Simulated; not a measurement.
Runs of the program on CuO. The typed cell holds 4 atoms: a = 2.880 Å, b = 2.880 Å, c = 5.176 Å, α = 89.81°, β = 89.81°, γ = 89.22°. The cell comes from a database or a generator and needn't be the stable form of this composition.

```csv
task,level,U,cell,k mesh,cutoff (eV),share of exact exchange,points for each segment of the path,hubbard projectors,double counting,atoms under strain,mesh quality,gap on the mesh (eV),pressure (GPa),relaxed volume (Å³/atom),largest force (eV/Å)
single point,r2SCAN0 form with a typed share of exact exchange,-,as given,5 × 5 × 3,500,0.5,-,-,-,-,coarse,none,(b),-,0.05
relaxation of cell and atoms,PBEsol+D3(BJ),-,relaxed,9 × 9 × 5,420,-,-,-,-,-,not flagged,none,0.0,10.43,-
single point,r2SCAN0 form with a typed share of exact exchange,-,as given,5 × 5 × 3,500,0.1,-,-,-,-,coarse,none,-1.9,-,0.01
single point,r2SCAN0 form with a typed share of exact exchange,-,as given,5 × 5 × 3,500,0,-,-,-,-,coarse,none,-0.9,-,0.01
band structure,LDA+U,Cu d U = 4.5 eV,as given,9 × 9 × 5,420,-,14,ortho-atomic (the default),fll (the default),-,not flagged,none,-6.1,-,0.01
single point,PBE,-,as given,9 × 9 × 5,350,-,-,-,-,-,not flagged,none,5.6,-,0.01
single point,r2SCAN0,-,as given,5 × 5 × 3,500,0.25,-,-,-,-,coarse,none,(c),-,(d)
elastic constants,PBE,-,as given,8 × 8 × 5,420,-,-,-,-,relaxed,not flagged,none,(a),-,-
single point,r2SCAN0 form with a typed share of exact exchange,-,as given,5 × 5 × 3,500,0.15,-,-,-,-,coarse,none,-2.4,-,0.05
relaxation of cell and atoms,r2SCAN+U,Cu d U = 5.3 eV,relaxed,9 × 9 × 5,500,-,-,ortho-atomic (the default),fll (the default),-,not flagged,none,0.0,10.90,-
relaxation of cell and atoms,RPBE,-,relaxed,9 × 9 × 5,420,-,-,-,-,-,not flagged,none,0.0,11.61,-
```

Alike in all rows: potentials or basis built-in PAW; no spin polarisation; smearing fermi-dirac 0.05 eV.

Q: Fill in the values left out.

A: (a) 5.8; (b) -5.4; (c) -3.2; (d) 0.03.

Caveats: some runs use coarse meshes; the run has no spin polarisation; the PAW data sets come from PBE, with cores solved anew for the run's functional, which leaves a small shift of forces and pressure (some runs); the thresholds are loose for stress (some runs); semilocal functionals often make such compounds metallic where correlation or magnetic order opens a gap, which also shifts bond lengths (some runs); the plane-wave basis is chosen anew once the cell has moved, so the energies of steps on either side of that aren't comparable (some runs); U without spin polarisation on a metal has little footing (some runs); pairwise dispersion overbinds metals, which lowers pressure and volume (some runs).

A gap of «none» marks a metal or a gap under the smearing width.

Cost: 11 timed runs behind this (inputs of 4 atoms) took 5.3 s to 4.3 min of wall time each (median 63 s), on 2 threads of Arm Neoverse V1 or Arm Neoverse V2. Of these: PBE single point, 5.5 s; LDA+U band structure, 14 s; RPBE cell relaxation, 49 s; r2SCAN+U cell relaxation, 82 s; r2SCAN0 single point, 2 min; PBE elastic-constant run, 4.3 min. Launch command: `dft run input.yaml --threads 2 --pin off --max-ram 5632MiB --backend cpu --events-out ev --progress --plain --runs-dir out`. Each time covers all that its run computed. The hosts were shared with other jobs. The program was a development build.
